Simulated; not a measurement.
CdSe with Be replacing Cd: Gradients around a point defect

Defect: Be replacing Cd, neutral cell, 48 atoms; a supercell of CdSe (wurtzite type, P6_3mc) built from an entry of the Crystallography Open Database (COD), with the ions relaxed around the defect (PBE).

```xyz
48
Lattice="12.9000 0.0000 0.0000 -4.3000 7.4478 0.0000 0.0000 0.0000 14.0400" Properties=species:S:1:pos:R:3 pbc="T T T"
Be   -0.0016    2.4848    0.0367
Cd    0.0052    2.4828    7.0190
Cd   -2.1658    6.2020    0.0070
Cd   -2.1230    6.2243    7.0735
Cd    4.2272    2.5175    0.0040
Cd    4.2696    2.4724    7.0753
Cd    2.0930    6.1057    0.0099
Cd    2.1184    6.1811    7.0667
Cd    8.6432    2.4438    0.0164
Cd    8.6264    2.4615    7.0699
Cd    6.5244    6.3049    0.0315
Cd    6.4617    6.2468    7.0538
Cd    2.1006    1.2801    3.4383
Cd    2.0981    1.2707   10.6949
Cd   -0.0006    4.8986    3.4422
Cd   -0.0085    4.9016   10.6863
Cd    6.4356    1.2269    3.5672
Cd    6.4414    1.2297   10.5855
Cd    4.3019    4.9722    3.5635
Cd    4.3036    4.9756   10.5493
Cd   10.8105    1.2836    3.4329
Cd   10.8093    1.2751   10.6795
Cd    8.6093    4.9583    3.5600
Cd    8.6124    4.9689   10.5098
Se    0.0052    2.4852    2.3119
Se    0.0067    2.4824    9.6472
Se   -2.1514    6.2076    2.6503
Se   -2.0993    6.2398    9.7395
Se    4.3064    2.4949    2.6557
Se    4.2654    2.4647    9.7310
Se    2.1521    6.1990    2.6594
Se    2.1035    6.1793    9.7201
Se    8.5851    2.4752    2.6640
Se    8.6278    2.4454    9.7247
Se    6.4607    6.2059    2.6741
Se    6.4535    6.2582    9.7046
Se    2.1415    1.2409    6.0986
Se    1.8864    1.3765   13.3476
Se   -0.0124    4.9531    6.0996
Se   -0.0376    4.6613   13.3373
Se    6.4440    1.2364    6.2138
Se    6.4109    1.1971   13.2342
Se    4.3059    4.9702    6.2115
Se    4.3539    5.0295   13.1960
Se   10.7654    1.2577    6.0883
Se   11.0268    1.4169   13.3317
Se    8.6135    4.9632    6.2140
Se    8.5940    4.9382   13.1570
```

Atoms are numbered from 1 in the order listed; like atoms form one site, named after its first atom.

The defect sits at fractional position (0.1111, 0.3336, 0.0026).

Computed with an electronic-structure code: DFT, PBE, plane waves and PAW, scalar-relativistic, 420 eV cutoff, Γ-centred 2×3×2 k-points, Fermi–Dirac smearing 0.01 eV.

Conventions: |V_zz| ≥ |V_yy| ≥ |V_xx|, η = (V_xx − V_yy)/V_zz, C_Q = eQV_zz/h.

Moments used: Q(9Be) = 52.88 mb. A dash for C_Q marks nuclei without such a moment.

The last gradient column comes from a run on the pure host: its own cell of 4 atoms at the same lattice, PBE, 9×9×5 k-points, ions relaxed with PBE. Small differences can come from the two k-meshes.

Problem. List the sites by distance from the defect with their parameters.

Solution. The run is not spin-polarised.

```csv
site,atoms alike,distance (Å),to the next image (Å),V_zz (10²¹ V/m²),η,C_Q (MHz),V_zz (η) in the pure host
Be,1,0.00,8.60,-0.028,0.17,-0.036,Cd 0.079 (0.00)
Se25,1,2.28,8.89,2.61,0.13,–,0.29 (0.00)
Se46,1,2.28,8.89,2.23,0.28,–,0.29 (0.00)
Se40,1,2.30,6.82,2.76,0.16,–,0.29 (0.00)
Se38,1,2.31,6.82,2.73,0.47,–,0.29 (0.00)
Cd14,1,4.16,7.43,-1.46,0.89,–,0.079 (0.00)
Cd16,1,4.16,7.43,-1.48,0.87,–,0.079 (0.00)
Cd21,1,4.16,9.55,1.94,0.20,–,0.079 (0.00)
Cd22,1,4.17,9.55,-1.44,0.69,–,0.079 (0.00)
Cd15,1,4.17,7.45,1.89,0.22,–,0.079 (0.00)
Cd13,1,4.18,7.44,1.94,0.26,–,0.079 (0.00)
Cd11,1,4.18,7.43,1.91,0.35,–,0.079 (0.00)
Cd3,1,4.30,4.30,3.73,0.77,–,0.079 (0.00)
Se42,1,6.57,6.59,3.06,0.63,–,0.29 (0.00)
Cd4,1,8.22,8.22,0.20,0.86,–,0.079 (0.00)
Se41,1,9.01,9.01,-0.81,0.78,–,0.29 (0.00)
```

The nearest sites are listed, then the nearest (where missing) and the farthest of each element, and those where the tensor moves most: 16 of 48 sites, with |V_zz| up to 2.99 on the others.

Against the pure host, among the host's own atoms, the gradient tensor moves most on Cd3 at 4.30 Å, by 3.73 along its most changed direction (V_zz from 0.079 to 3.73, now along another axis); on Se41, the farthest listed (9.01 Å), it moves by 0.66. On Se46, Se40, Se38, Cd16, Cd21, Cd22, Cd15, Cd13, Cd11, Cd3, Se42 and Se41 the largest value lies along another axis than in the host, so the two V_zz can't be compared directly.

The impurity has 4 Se at 2.28–2.31 Å.

The defect repeats with the cell of 48 atoms, so it feels its images. Cd3, Se42, Cd4 and Se41 lie about as near to a second image as to the first, so V_zz and η there (zeros too) aren't those beside a lone defect. The shape of the repeated cell lowers the symmetry of the defect's site from 3m to 1, so η and the spread among like neighbours partly reflect the cell. Without spin–orbit coupling (the program notes it for Cd) the gradients can shift by some per cent, and by up to a factor of two as the program warns. With a gap of 0.7 eV on this mesh, small gradients can still move by 0.1 × 10²¹ V/m² or more as the k-mesh gets denser. Where η is near 1 the sign of V_zz means little.

The relaxation (5 steps) took 5.8 min of wall time (21 min of CPU time) and 7.1 GiB at its peak, on 4 threads of AMD EPYC 9R45 (Zen 5) (x86_64; 16 cores open to the job, memory cap 10.0 GiB, no GPU), a shared host with a load of 0.2 a core.
